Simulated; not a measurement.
# LiTiS₂ single point

The input, for the program (plane waves, PAW):

```yaml
crystal:
  lattice:
    - [1.752103, 3.034729, 0.0]
    - [-1.752103, 3.034729, 0.0]
    - [0.0, 0.0, 6.268769]
  atoms:
    - { symbol: Ti, position: [0.0, 0.0, 0.0] }
    - { symbol: S, position: [0.33333, 0.33334, 0.238] }
    - { symbol: S, position: [0.66667, 0.66666, 0.762] }
    - { symbol: Li, position: [0.0, 0.0, 0.5] }
  symmetry: { tolerance: 0.0003 }
kpoints:
  mp_grid: { grid: [11, 11, 6], shift: [0, 0, 0] }
  band_path:
    path:
      - [0.0, 0.0, 0.0]
      - [0.5, 0.5, 0.0]
      - [0.33333333, 0.66666667, 0.0]
      - [0.0, 0.0, 0.0]
      - [0.0, 0.0, 0.5]
      - [0.5, 0.5, 0.5]
      - [0.33333333, 0.66666667, 0.5]
      - [0.0, 0.0, 0.5]
      - [0.5, 0.5, 0.5]
      - [0.5, 0.5, 0.0]
      - [0.33333333, 0.66666667, 0.5]
    npoints: 6
magnetization:
  spin_polarized: false
scf:
  occupations: { method: fermi_dirac }
  lower_state_search: "off"
  max_iter: 200
hamiltonian:
  pseudopotentials: { kind: paw }
  xc: pbe
basis:
  ecutwfc: 420
  fft_grid_basis: typed
output:
  forces: true
  stress: true
  eigenvalues: true
  bader: true
  populations: true
  elf: true
  write_potential: true
  volumetric_format: npy
  dos:
    e_range: [-12, 8]
    de: 0.05
    projected: { site_lists: { Li: [Li], S: [S], Ti: [Ti] } }
checkpoint:
  read: saved_state
```

The run starts from an earlier solution of this cell. 

Output (shortened):

```
Free energy (F): -4514.2659 eV
Harris-Foulkes:  -4514.2659 eV  (|F-HF|=7.09e-10)
Internal energy: -4514.1923 eV  (E = F + TS)
E sigma→0 (E₀):  -4514.2291 eV
Entropy (-TS):   -0.0736 eV (-18.403 meV/atom)
Fermi energy:    8.3174 eV
--- Per-component energies (eV) ---
  E_band       = -286.8393
  E_kinetic    = 507.4494
  E_local      = -1606.8691  (includes V_loc(G=0)·N_el)
  E_nonlocal   = 30.5874
  E_hartree    = 643.3306
  E_xc         = -303.7171
  E_vxc        = -312.4160  (∫ρ·V_xc dr)
  E_paw        = -2268.5192  (= ΣΔE_a)
  E_vpaw       = -192.2514  (= ΣTr[D̂ρ^β])
  E_aug_tail   = 0.0001  (compensation charges beyond the density's cutoff)
  E_ewald      = -1516.4544
  E_smearing   = -0.0736  (= −TS)
--- Forces (eV/Å), atoms counted from 1 ---
  atom   1  Ti     0.0000     0.0000     0.0000
  atom   2  S      0.0000     0.0000    -0.3663
  atom   3  S      0.0000     0.0000     0.3663
  atom   4  Li     0.0000     0.0000     0.0000
--- Stress (GPa, compression-positive) ---
       -3.9048       0.0000       0.0000
        0.0000      -3.9048       0.0000
        0.0000       0.0000      -3.5482
  P = ⅓ Tr σ = -3.7859 GPa (-37.859 kbar)
--- Bader charges: 4 sites ---
  site symbol  charge [e]  shift [e]
     0     Ti      1.6311     0.0003
     1      S     -1.2567     0.0002
     2      S     -1.2567     0.0002
     3     Li      0.8824     0.0007
```

Origin: a database entry at a rescaled volume. Caveats: many states at the Fermi level without spin polarisation, so a magnetic state may lie lower.

Run time: the run behind this (4 atoms in its input) took 50 s (wall time) on one thread (processor not recorded). The program was a development build.
